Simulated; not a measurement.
ZnS (Wurtzite-2H): the effect of functional

The system is ZnS (Wurtzite-2H).

```
Zn S
1.0
     3.75949    0.00000    0.00000
    -1.87975    3.25582    0.00000
     0.00000    0.00000    6.14975
Zn S
2 2
Cartesian
  1.8797 1.0853 3.0749
  0.0000 2.1705 0.0000
  1.8797 1.0853 5.4425
  0.0000 2.1705 2.3677
```

The cell isn't the ideal one: volume scaled by 0.96.

Alike in all runs:

- Program: an electronic-structure code
- Task: single point
- Potentials or basis: all-electron LAPW, scalar-relativistic
- Basis error allowed: 0.002 eV/atom
- k mesh: 8 × 8 × 5
- Occupations: fermi-dirac, width 0.05 eV
- Spin: no spin polarisation

```tsv
functional	cutoff	gap on the mesh (eV)	pressure (GPa)	largest force (eV/Å)
LDA	274 eV (chosen from the basis error)	2.19	-0.8	0.35
PBEsol	274 eV (chosen from the basis error)	2.30	2.0	0.36
r2SCAN	273 eV (chosen from the basis error)	?	?	?
```

What does the run with functional r2SCAN give?

gap on the mesh 3.03 eV; pressure 3.7 GPa; largest force 0.37 eV/Å.

Wall times with 4 atoms in the input: PBEsol single point, 19 s; LDA single point, 24 s; r2SCAN single point, 26 s. They ran on 2 threads of Arm Neoverse V2. This isn't a like-for-like benchmark. The hosts were shared, so the times are rough. The program was a development build.
